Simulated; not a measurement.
**A point defect in InP**

Theory: DFT PBE, scalar-relativistic, plane waves, PAW. Settings: 420 eV cutoff, 2×2×2 k-mesh, Gaussian smearing of 0.02 eV, collinear spin in charge 0 alone.

Host crystal, relaxed:

```
CELL_PARAMETERS angstrom
0.00000 2.97989 2.97989
2.97989 0.00000 2.97989
2.97989 2.97989 0.00000
ATOMIC_POSITIONS crystal
In 0.00000 0.00000 0.00000
P 0.75000 0.75000 0.75000
```

Supercell of 54 atoms, rows in host cell vectors: 3 0 0; 0 3 0; 0 0 3. Atoms relax at the host's cell from a start displaced at random by 0.06 Å near the defect, so other minima may exist. The cell is small, so energies carry finite-size errors of tenths of an eV. The host's Kohn–Sham gap is 0.44 eV. Atoms are taken from and returned to the elements' standard states. Charged cells are corrected for image charges with the computed static dielectric tensor (mean 15.1) and aligned with the host's potential at far atoms (alignment terms reach 0.02 eV). No band-filling term is added, and the Fermi level counts from the host's valence band top.

Starting moments were lost in some runs.

The defect is a foreign atom on an In site at (0.000, 0.000, 0.000) of the host cell.

```json
{"charge": "0", "E_f at the valence band top (eV)": "0.91", "over the neutral state (eV)": "0.00", "moment (μB)": "0.00", "largest move (Å)": "0.03", "atoms near the site": "4 P at 2.58 Å"}
{"charge": "-1", "E_f at the valence band top (eV)": "1.05", "over the neutral state (eV)": "0.14", "moment (μB)": "0.00", "largest move (Å)": "0.04", "atoms near the site": "4 P at 2.57 Å"}
```

Among the charges computed the stable one is 0 at the valence band top, changing to -1 at 0.14 eV. In charge 0 the cell has partly filled bands: a level of the defect may be part filled, the carrier may sit in the host's bands, or levels may cross between the k points, so transitions that involve it are doubtful.

Q: Which element is it? Judge by the nearest distance in charge 0 and covalent radii.
A. Ba
B. Cd
C. Ta
D. Rb
E. Si

A: B. The nearest neighbour is P at 2.58 Å, and the summed covalent radii with P are 3.22 Å for Ba, 2.51 Å for Cd, 3.27 Å for Rb, 2.18 Å for Si, 2.77 Å for Ta, so Cd fits best. Bonds can miss such sums by a tenth of an ångström or more.

Cost: 3 runs of about 4.1 core-hours in all, on AMD EPYC (Zen 3) (shared hosts).